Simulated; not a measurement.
## BP with Se replacing P — gradients around a point defect

Defect: Se replacing P, cell charge +1, 54 atoms; a supercell of BP (zinc blende type, F-43m) built from a Materials Project structure (computed, not necessarily an observed phase), with all atoms left at the host's positions.

Space group F-43m (No. 216); a = 13.5964 Å.

| site | Wyckoff | site symmetry | x | y | z |
| --- | --- | --- | --- | --- | --- |
| B1 | 4a | -43m | 0.0000 | 0.0000 | 0.0000 |
| B2 | 48h | ..m | 0.1667 | 0.0000 | 0.1667 |
| B5 | 16e | .3m | 0.3333 | 0.8333 | 0.1667 |
| B9 | 16e | .3m | 0.6667 | 0.6667 | 0.3333 |
| B15 | 24f | 2.mm | 0.5000 | 0.6667 | 0.5000 |
| Se | 4d | -43m | 0.2500 | 0.7500 | 0.2500 |
| P29 | 48h | ..m | 0.4167 | 0.7500 | 0.4167 |
| P32 | 16e | .3m | 0.5833 | 0.5833 | 0.4167 |
| P36 | 16e | .3m | 0.9167 | 0.4167 | 0.5833 |
| P42 | 24g | 2.mm | 0.7500 | 0.4167 | 0.7500 |

One atom of each set is listed; the run and its k-mesh use a cell of 54 atoms with edges of 9.61, 9.61, 9.61 Å.

All values are calculated (DFT, PBE, plane waves and PAW, scalar-relativistic, 420 eV cutoff, Γ-centred 3×3×3 k-points, Fermi–Dirac smearing 0.01 eV, cell charge +1), not measured.

C_Q = eQV_zz/h, which is 24.18 MHz for Q = 1 b and V_zz = 10²¹ V/m²; η = (V_xx − V_yy)/V_zz.

Moments used: Q(11B) = 40.59 mb. A dash for C_Q marks nuclei without such a moment.

Problem. List the sites by distance from the defect with their parameters.

Solution. The run is not spin-polarised.

```json
{"site": "Se", "atoms alike": "1", "distance (Å)": "0.00", "V_zz (10²¹ V/m²)": "0.00", "η": "–", "C_Q (MHz)": "–"}
{"site": "B5", "atoms alike": "4", "distance (Å)": "1.96", "V_zz (10²¹ V/m²)": "1.09", "η": "0.00", "C_Q (MHz)": "1.07"}
{"site": "P29", "atoms alike": "12", "distance (Å)": "3.20", "V_zz (10²¹ V/m²)": "1.21", "η": "0.12", "C_Q (MHz)": "–"}
{"site": "B2", "atoms alike": "12", "distance (Å)": "3.76", "V_zz (10²¹ V/m²)": "-0.068", "η": "0.45", "C_Q (MHz)": "-0.066"}
{"site": "P42", "atoms alike": "6", "distance (Å)": "4.53", "V_zz (10²¹ V/m²)": "-0.18", "η": "0.77", "C_Q (MHz)": "–"}
{"site": "B15", "atoms alike": "6", "distance (Å)": "4.94", "V_zz (10²¹ V/m²)": "0.13", "η": "0.85", "C_Q (MHz)": "0.124"}
{"site": "P32", "atoms alike": "4", "distance (Å)": "5.55", "V_zz (10²¹ V/m²)": "-0.26", "η": "0.00", "C_Q (MHz)": "–"}
{"site": "P36", "atoms alike": "4", "distance (Å)": "5.55", "V_zz (10²¹ V/m²)": "-0.26", "η": "0.00", "C_Q (MHz)": "–"}
{"site": "B9", "atoms alike": "4", "distance (Å)": "5.89", "V_zz (10²¹ V/m²)": "0.008", "η": "0.00", "C_Q (MHz)": "0.008"}
{"site": "B1", "atoms alike": "1", "distance (Å)": "5.89", "V_zz (10²¹ V/m²)": "0.00", "η": "–", "C_Q (MHz)": "0"}
```

In the pure host every site is cubic and has no gradient, so all of these come from the defect and its images; values under about 0.05 can also be numerical noise.

The impurity has 4 B at 1.96 Å.

The defect repeats with the cell of 54 atoms, so it feels its images. B15, P32, P36, B9 and B1 lie about as near to a second image as to the first, so V_zz and η there (zeros too) aren't those beside a lone defect. A uniform background compensates the cell's charge. The neighbours have not yet relaxed around the defect (largest force 1.8 eV/Å), and relaxing can change the values around it severalfold.

Time and hardware: the run behind this (54 atoms in its input) took 1.7 min (wall time) on one thread of Arm Neoverse V1. The command was `dft run input.yaml --threads 1 --pin off --max-ram 3072MiB --backend cpu --events-out ev --progress --plain --runs-dir out`. The machine was shared, so the time is rough. The program was a development build.
